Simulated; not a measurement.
TaF3: equation of state with LDA

TaF3:

```
Ta F
1.0
     3.90120    0.00000    0.00000
     0.00000    3.90120    0.00000
     0.00000    0.00000    3.90120
Ta F
1 3
Direct
  0.00000 0.00000 0.00000
  0.00000 0.00000 0.50000
  0.00000 0.50000 0.00000
  0.50000 0.00000 0.00000
```

```
Program             : unnamed code
Task                : equation of state
Functional          : LDA
Potentials or basis : all-electron LAPW, scalar-relativistic
Basis error allowed : 0.002 eV/atom
k mesh              : 7 × 7 × 7
Occupations         : fermi-dirac, width 0.05 eV
Spin                : no spin polarisation
```

| Quantity | Value |
| --- | --- |
| Equilibrium volume | 16.43 Å³/atom (rough: see the caveat) |
| Bulk modulus | 121 GPa (rough) |

Energy against volume, from the lowest point:
```
volume (Å³/atom)  energy (meV/atom)
          13.953             180.12
          14.250             130.92
          14.547              90.52
          14.843              57.98
          15.140              32.49
          15.437              13.36
          15.734               0.00
```

All runs of the series together: 100 s on 2 threads of Arm Neoverse V2 (shared host).

Caveat: the minimum lies near or beyond the end of the volumes run. Spin-orbit coupling is left out, which matters for the levels of Ta.
